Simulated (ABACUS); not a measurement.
# KNbO3 (P4mm) in ABACUS: reference runs

Aim: a first look at KNbO3 with PBE, on the cell as given and on a disturbed one.

Program: ABACUS 3.10.1. These are calculated values, not measurements. Logs are shortened: lines on timing, memory, paths and dates and some standing lists are left out, and cuts for length are marked.

### Step 1. The crystal as given

The structure is tetragonal, space group P4mm (No. 99). The conventional cell has a = 3.996 Å, b = 3.996 Å, c = 4.063 Å, α = 90.00°, β = 90.00°, γ = 90.00°. Around Nb (site symmetry 4mm) lie 5 O at 1.85 to 2.00 Å. K (site symmetry 4mm) has 12 O at 2.79 to 2.91 Å as nearest neighbours. O (site symmetry 2mm) is surrounded by 2 Nb at 2.00 Å. O (site symmetry 4mm) is surrounded by 1 Nb at 1.85 Å.

Measurements of this composition are mostly on another form, of space group No. 38.

### Step 2. Single point, PBE

The input, INPUT:

```
INPUT_PARAMETERS
suffix              KNbO3
calculation         scf
basis_type          pw
pseudo_dir          ./
symmetry            1
dft_functional      pbe
ecutwfc             84
pseudo_rcut         10
nspin               1
nbands              24
ks_solver           dav
smearing_method     fd
smearing_sigma      0.00367493
scf_thr             1e-08
scf_nmax            100
mixing_type         broyden
mixing_beta         0.7
cal_force           1
cal_stress          1
out_chg             1
out_pot             2
out_elf             1
```

The input, STRU:

```
ATOMIC_SPECIES
Nb 92.9064 Nb.upf
K 39.0983 K.upf
O 15.9990 O.upf

LATTICE_CONSTANT
1.8897261246

LATTICE_VECTORS
3.9960000000 0.0000000000 0.0000000000
0.0000000000 3.9960000000 0.0000000000
0.0000000000 0.0000000000 4.0630000000

ATOMIC_POSITIONS
Direct

Nb
0.0
1
0.5000000000 0.5000000000 0.5000000000 1 1 1

K
0.0
1
0.0000000000 0.0000000000 0.0180000000 1 1 1

O
0.0
3
0.0000000000 0.5000000000 0.5400000000 1 1 1
0.5000000000 0.0000000000 0.5400000000 1 1 1
0.5000000000 0.5000000000 0.0440000000 1 1 1
```

The input, KPT:

```
K_POINTS
0
Gamma
7 7 7 0 0 0
```

Potentials or basis: PseudoDojo NC SR 0.4.1 PBE standard, plane waves.

Command:

```console
$ OMP_NUM_THREADS=1 mpirun -np 4 abacus > log
```

running log:

```text
ABACUS v3.10.1

               Atomic-orbital Based Ab-initio Computation at UStc

 ------------------------------------------------------------------------------------

 READING GENERAL INFORMATION
                           global_out_dir = OUT.KNbO3/
                           global_in_card = INPUT
                               pseudo_dir = ./
                              orbital_dir =
                                    DSIZE = 4
                                    GSIZE = 1

 READING UNITCELL INFORMATION
                                    ntype = 3
                  lattice constant (Bohr) = 1.88973
              lattice constant (Angstrom) = 1

 READING ATOM TYPE 1
                               atom label = Nb
                      L=0, number of zeta = 1
                      L=1, number of zeta = 1
                      L=2, number of zeta = 1
             number of atom for this type = 1

 READING ATOM TYPE 2
                               atom label = K
                      L=0, number of zeta = 1
                      L=1, number of zeta = 1
                      L=2, number of zeta = 1
             number of atom for this type = 1

 READING ATOM TYPE 3
                               atom label = O
                      L=0, number of zeta = 1
                      L=1, number of zeta = 1
                      L=2, number of zeta = 1
             number of atom for this type = 3

                        TOTAL ATOM NUMBER = 5
DIRECT COORDINATES
    atom                   x                   y                   z     mag                  vx                  vy                  vz
taud_Nb1            0.5000000000        0.5000000000        0.5000000000  0.0000        0.0000000000        0.0000000000        0.0000000000
taud_K1            0.0000000000        0.0000000000        0.0180000000  0.0000        0.0000000000        0.0000000000        0.0000000000
taud_O1            0.0000000000        0.5000000000        0.5400000000  0.0000        0.0000000000        0.0000000000        0.0000000000
taud_O2            0.5000000000        0.0000000000        0.5400000000  0.0000        0.0000000000        0.0000000000        0.0000000000
taud_O3            0.5000000000        0.5000000000        0.0440000000  0.0000        0.0000000000        0.0000000000        0.0000000000

                          Volume (Bohr^3) = 437.819
                             Volume (A^3) = 64.878

 Lattice vectors: (Cartesian coordinate: in unit of a_0)
               +3.996                  +0                  +0
                   +0              +3.996                  +0
                   +0                  +0              +4.063
 Reciprocal vectors: (Cartesian coordinate: in unit of 2 pi/a_0)
             +0.25025                  -0                  +0
                   -0            +0.25025                  -0
                   +0                  -0           +0.246124
 The esolver type has been set to : ksdft_pw

                PAO radial cut off (Bohr) = 10

 Read in pseudopotential file is Nb.upf
                     pseudopotential type = NC
          exchange-correlation functional = PBE
                 nonlocal core correction = 1
                        valence electrons = 13
                                     lmax = 2
                           number of zeta = 4
                     number of projectors = 6
                           L of projector = 0
[... 5 lines left out ...]
                PAO radial cut off (Bohr) = 10

 Read in pseudopotential file is K.upf
                     pseudopotential type = NC
          exchange-correlation functional = PBE
                 nonlocal core correction = 1
                        valence electrons = 9
                                     lmax = 2
                           number of zeta = 3
[... 7 lines left out ...]
                PAO radial cut off (Bohr) = 10

 Read in pseudopotential file is O.upf
                     pseudopotential type = NC
          exchange-correlation functional = PBE
                 nonlocal core correction = 1
                        valence electrons = 6
                                     lmax = 2
                           number of zeta = 2
                     number of projectors = 5
                           L of projector = 0
                           L of projector = 0
                           L of projector = 1
                           L of projector = 1
                           L of projector = 2
     initial pseudo atomic orbital number = 27

 SETUP THE ELECTRONS NUMBER
            electron number of element Nb = 13
      total electron number of element Nb = 13
             electron number of element K = 9
       total electron number of element K = 9
             electron number of element O = 6
       total electron number of element O = 18
            AUTOSET number of electrons:  = 40
                           occupied bands = 20
                                   NBANDS = 24
                                   NLOCAL = 45

[... 90 lines left out ...]
                             BRAVAIS TYPE = 5
                     BRAVAIS LATTICE NAME = 05. Tetrogonal P (simple)
                                    ibrav = 5
                       right hand lattice = 1
(for k-lattice: )
                             BRAVAIS TYPE = 5
                     BRAVAIS LATTICE NAME = 05. Tetrogonal P (simple)
                                    ibrav = 5
                       right hand lattice = 1
                        ROTATION MATRICES = 16
                               nkstot_ibz = 40
K-POINTS REDUCTION ACCORDING TO SYMMETRY
     IBZ    DIRECT_X    DIRECT_Y    DIRECT_Z  WEIGHT  ibz2bz
       1  0.00000000  0.00000000  0.00000000  0.0029       0
       2  0.14285714  0.00000000  0.00000000  0.0117       1
       3  0.28571429  0.00000000  0.00000000  0.0117       2
       4  0.42857143  0.00000000  0.00000000  0.0117       3
       5  0.14285714  0.14285714  0.00000000  0.0117       8
       6  0.28571429  0.14285714  0.00000000  0.0233       9
[... 22 lines left out ...]
      29  0.42857143  0.28571429  0.28571429  0.0466     115
      30  0.42857143  0.42857143  0.28571429  0.0233     122
[... 10 further k points ...]

                               nkstot now = 40
[... K-POINTS DIRECT COORDINATES: 40 rows ...]

           k-point number in this process = 40
       minimum distributed K point number = 40
[... stars of the k points ...]

[... K-POINTS CARTESIAN COORDINATES: 40 rows ...]

[... K-POINTS DIRECT COORDINATES: 40 rows ...]

 SETUP PLANE WAVES FOR WAVE FUNCTIONS
     energy cutoff for wavefunc (unit:Ry) = 84
              fft grid for wave functions = [ 45, 45, 45 ]
                    number of plane waves = 6947
                         number of sticks = 437

 PARALLEL PW FOR WAVE FUNCTIONS
     PROC   COLUMNS(POT)             PW
        1            109           1737
        2            110           1738
        3            109           1735
        4            109           1737
 --------------- sum -------------------
        4            437           6947

 SETUP NONLOCAL PSEUDOPOTENTIALS IN PLANE WAVE BASIS
 Nb non-local projectors:
 projector 1 L=0
 projector 2 L=0
 projector 3 L=1
 projector 4 L=1
 projector 5 L=2
 projector 6 L=2
 K non-local projectors:
 projector 1 L=0
 projector 2 L=0
 projector 3 L=1
 projector 4 L=1
 projector 5 L=2
 projector 6 L=2
 O non-local projectors:
 projector 1 L=0
 projector 2 L=0
 projector 3 L=1
 projector 4 L=1
 projector 5 L=2
      TOTAL NUMBER OF NONLOCAL PROJECTORS = 75

 Init Non-Local PseudoPotential table :
 Init Non-Local-Pseudopotential done.

                                     npwx = 1429

 Make real space PAO into reciprocal space.
       max mesh points in Pseudopotential = 1001
     dq(describe PAO in reciprocal space) = 0.01
                                    max q = 1104

 number of pseudo atomic orbitals for Nb is 4
WARNING: norm of atomic wavefunction # 3 of atomic type Nb is 0.999884, renormalized
WARNING: norm of atomic wavefunction # 4 of atomic type Nb is 0.999302, renormalized

 number of pseudo atomic orbitals for K is 3
WARNING: norm of atomic wavefunction # 3 of atomic type K is 0.990334, renormalized

 number of pseudo atomic orbitals for O is 2

 -------------------------------------------
 SELF-CONSISTENT
 -------------------------------------------
                                 init_chg = atomic

 PW ALGORITHM --------------- ION=   1  ELEC=   1--------------------------------

 Density error is 2.38121270729
                          Error Threshold = 0.01
----------------------------------------------------------
     Energy           Rydberg                 eV
----------------------------------------------------------
 E_KohnSham     -283.2779628489      -3854.1944125776
 E_Harris       -282.0922904155      -3838.0625115219
 E_Fermi        0.7253034558         9.8682597783
----------------------------------------------------------
[... 123 lines left out ...]
 Density error is 1.56039269145e-09
                          Error Threshold = 2.14024866141e-10
----------------------------------------------------------
     Energy           Rydberg                 eV
----------------------------------------------------------
 E_KohnSham     -284.3560250621      -3868.8622014756
 E_KS(sigma->0) -284.3560250619      -3868.8622014731
 E_Harris       -284.3559462341      -3868.8611289649
 E_band         -16.4399425625       -223.6768936429
 E_one_elec     -72.9412795822       -992.4170217291
 E_Hartree      58.1108703535        790.6389525470
 E_xc           -64.0867162904       -871.9445076582
 E_Ewald        -205.4388995427      -2795.1396246304
 E_entropy(-TS) -0.0000000004        -0.0000000049
 E_descf        0.0000000000         0.0000000000
 E_exx          0.0000000000         0.0000000000
 E_Fermi        0.6775123537         9.2180284751
----------------------------------------------------------

 charge density convergence is achieved
 final etot is -3868.8622015 eV
 EFERMI = 9.2180284751 eV
The vacuum level is 10.068561575 eV

 STATE ENERGY(eV) AND OCCUPATIONS    NSPIN == 1
 1/40 kpoint (Cartesian) = 0.0000 0.0000 0.0000 (1420 pws)
       1       -46.4574     0.00583090
       2       -22.6644     0.00583090
       3       -22.5325     0.00583090
       4       -22.5325     0.00583090
       5       -19.0225     0.00583090
       6       -8.73175     0.00583090
[... 146 lines left out ...]
      23        11.8823    3.36718e-25
      24        14.4022    4.36372e-47

[... levels at 34 further k points ...]

------------------------------------------------------------------------------------------
 TOTAL-FORCE (eV/Angstrom)
------------------------------------------------------------------------------------------
                       Nb1         0.0000000000         0.0000000000         0.1688970147
                        K1         0.0000000000         0.0000000000        -0.0251861062
                        O1         0.0000000000         0.0000000000        -0.0179608574
                        O2         0.0000000000         0.0000000000        -0.0179608574
                        O3         0.0000000000         0.0000000000        -0.1077891937
------------------------------------------------------------------------------------------

----------------------------------------------------------------
 TOTAL-STRESS (KBAR)
----------------------------------------------------------------
        20.9047185362         0.0000000000         0.0000000000
         0.0000000000        20.9047185362         0.0000000000
        -0.0000000000         0.0000000000        47.7205757524
----------------------------------------------------------------
 TOTAL-PRESSURE: 29.843338 KBAR

 --------------------------------------------
 !FINAL_ETOT_IS -3868.8622014755783312 eV
 --------------------------------------------
```

Run time: 22 s. Hardware: 4 MPI ranks of Intel Xeon 6975P-C (Granite Rapids), shared host; peak memory 0.36 GiB.

The run converged, but a check on its numbers failed (symmetry, net force, bounds or a known fault of this set-up), so they aren't taken as properties of the crystal.

Caveat: a filled level was missed at some k points; an odd mesh through Γ misses points on the zone boundary, where band edges often lie.

### Step 3. Single point, PBE (atoms moved at random, drawn with an rms of 0.05 Å)

Edit INPUT of step 2 so:

```diff
@@ -20,4 +20,2 @@
 cal_stress          1
-out_chg             1
-out_pot             2
-out_elf             1
+kpar                4
```

The input, STRU:

```
ATOMIC_SPECIES
Nb 92.9064 Nb.upf
K 39.0983 K.upf
O 15.9990 O.upf

LATTICE_CONSTANT
1.8897261246

LATTICE_VECTORS
3.9960000000 0.0000000000 0.0000000000
0.0000000000 3.9960000000 0.0000000000
0.0000000000 0.0000000000 4.0630000000

ATOMIC_POSITIONS
Direct

Nb
0.0
1
0.5081630000 0.4908130000 0.4880280000 1 1 1

K
0.0
1
-0.0203830000 -0.0054970000 0.0128290000 1 1 1

O
0.0
3
-0.0013110000 0.4996860000 0.5408660000 1 1 1
0.4968310000 0.0063390000 0.5330200000 1 1 1
0.5010320000 0.4964020000 0.0478820000 1 1 1
```

KPT is that of step 2.

Potentials or basis: PseudoDojo NC SR 0.4.1 PBE standard, plane waves.

Command:

```console
$ OMP_NUM_THREADS=1 mpirun -np 4 abacus > log
```

running log:

```text
ABACUS v3.10.1

               Atomic-orbital Based Ab-initio Computation at UStc

 ------------------------------------------------------------------------------------

 READING GENERAL INFORMATION
                           global_out_dir = OUT.KNbO3/
                           global_in_card = INPUT
                               pseudo_dir = ./
                              orbital_dir =
                                    DSIZE = 4
                                    GSIZE = 1

 READING UNITCELL INFORMATION
                                    ntype = 3
                  lattice constant (Bohr) = 1.88973
              lattice constant (Angstrom) = 1

 READING ATOM TYPE 1
                               atom label = Nb
                      L=0, number of zeta = 1
                      L=1, number of zeta = 1
                      L=2, number of zeta = 1
             number of atom for this type = 1

 READING ATOM TYPE 2
                               atom label = K
                      L=0, number of zeta = 1
                      L=1, number of zeta = 1
                      L=2, number of zeta = 1
             number of atom for this type = 1

 READING ATOM TYPE 3
                               atom label = O
                      L=0, number of zeta = 1
                      L=1, number of zeta = 1
[... 413 lines left out ...]
 E_Harris       -284.3510613121      -3868.7946661920
 E_band         -16.4302878652       -223.5455347468
 E_one_elec     -74.0938405435       -1008.0984180945
 E_Hartree      58.7239346840        798.9801206816
 E_xc           -64.1356618610       -872.6104463105
 E_Ewald        -204.8456409317      -2787.0679271332
 E_entropy(-TS) -0.0000000001        -0.0000000010
 E_descf        0.0000000000         0.0000000000
 E_exx          0.0000000000         0.0000000000
 E_Fermi        0.6872268392         9.3502008322
----------------------------------------------------------

 charge density convergence is achieved
 final etot is -3868.7966709 eV
 EFERMI = 9.3502008322 eV

 STATE ENERGY(eV) AND OCCUPATIONS    NSPIN == 1
 1/43 kpoint (Cartesian) = 0.0000 0.0000 0.0000 (5663 pws)
       1       -46.3161     0.00583090
       2       -22.6820     0.00583090
       3       -22.4055     0.00583090
       4       -22.3859     0.00583090
       5       -19.0565     0.00583090
       6       -8.73056     0.00583090
[... 146 lines left out ...]
      23        11.3054    1.21265e-19
      24        14.6838    5.48740e-49

[... levels at 37 further k points ...]

------------------------------------------------------------------------------------------
 TOTAL-FORCE (eV/Angstrom)
------------------------------------------------------------------------------------------
                       Nb1        -0.1585401621        -0.0521197929         1.4166659247
                        K1         0.3689113125         0.0155659121        -0.0744392623
                        O1        -0.1028918715         0.1505793150        -0.0597018727
                        O2        -0.0291631641        -0.2776547741         0.0878888225
                        O3        -0.0783161148         0.1636293398        -1.3704136122
------------------------------------------------------------------------------------------

----------------------------------------------------------------
 TOTAL-STRESS (KBAR)
----------------------------------------------------------------
        23.1067836000         0.0964364839        -1.1525980274
         0.0964364839        35.9944596072        -0.9098337506
        -1.1525980274        -0.9098337506       117.4126548585
----------------------------------------------------------------
 TOTAL-PRESSURE: 58.837966 KBAR

 --------------------------------------------
 !FINAL_ETOT_IS -3868.7966708575595476 eV
 --------------------------------------------
```

stdout:

```text
ABACUS v3.10.1

               Atomic-orbital Based Ab-initio Computation at UStc

%%%%%%%%%%%%%%%%%%%%%%%%%%%%%%%%%%%%%%%%%%%%%%%%%%%%%%%%%%%%%%%%%%%%%%%%%%%%%%%%%%%%%%%%%%%%%%%%%%%%%%%%%
 Warning: the number of valence electrons in pseudopotential > 5 for Nb: [Kr] 4d4 5s1
[... 40 lines left out ...]
 TOTAL-STRESS (KBAR)
----------------------------------------------------------------
        23.1067836000         0.0964364839        -1.1525980274
         0.0964364839        35.9944596072        -0.9098337506
        -1.1525980274        -0.9098337506       117.4126548585
----------------------------------------------------------------
 TOTAL-PRESSURE: 58.837966 KBAR
```

Run time: 74 s. Hardware: 4 MPI ranks of Intel Xeon 6975P-C (Granite Rapids), shared host; peak memory 0.88 GiB.

The run converged, but a check on its numbers failed (symmetry, net force, bounds or a known fault of this set-up), so they aren't taken as properties of the crystal.

Caveat: a filled level was missed at some k points; an odd mesh through Γ misses points on the zone boundary, where band edges often lie.
